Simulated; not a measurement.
Input of a run:

input

```
crystal:
  lattice:
    - [1.843, 1.0640565461, 5.8233333333]
    - [-1.843, 1.0640565461, 5.8233333333]
    - [0.0, -2.1281130922, 5.8233333333]
  atoms:
    - { symbol: Mn, position: [0.0, 0.0, 0.0], spin: 4.0 }
    - { symbol: Cl, position: [0.75, 0.75, 0.75] }
    - { symbol: Cl, position: [0.25, 0.25, 0.25] }
hamiltonian:
  xc: { exchange: pbe, correlation: pbe, exx: { coeff: 0.25, omega: 0.1 } }
  pseudopotentials: { kind: paw }
magnetization:
  spin_polarized: true
kpoints:
  mp_grid: { grid: [5, 5, 5] }
scf:
  occupations: { method: fermi_dirac, width: 0.05 }
output:
  forces: true
  stress: true
  eigenvalues: true
  write_density: true
  write_potential: true
  elf: true
  volumetric_format: npy
```

**Question.** What does it give for the largest force?

**Answer.** 0.576 eV/Å.

**Question.** Predict the site moments.

**Answer.** Mn +4.54; Cl +0.08 μB.

**Question.** What does it give for the net moment?

**Answer.** 5.00 μB per cell.

Stress tensor (GPa, compression positive):
```
-0.46  0.00  0.00
 0.00 -0.46  0.00
 0.00  0.00 -1.54
```

Caveat: the magnetic or orbital state may not be the lowest; odd divisions of the mesh miss points on the zone boundary, where band edges often lie, so the gap on the mesh can be too wide; the cell's inner coordinates are idealised or old, which leaves forces on the atoms; a cell with one magnetic atom can't hold antiferromagnetic order, which such compounds often take; the PAW data sets come from PBE, with cores solved anew for the run's functional, which leaves a small shift of forces and pressure; the thresholds are loose for stress.

A run of the calculation behind this (3 atoms in its input) took 1.8 min of wall time on 2 threads of Intel Xeon 6975P-C (Granite Rapids), with a peak memory of 1.6 GiB. Command: `dft run input.yaml --threads 2 --pin off --max-ram 5632MiB --backend cpu --events-out ev --progress --plain --runs-dir out`. The host was shared, and the program was a development build.
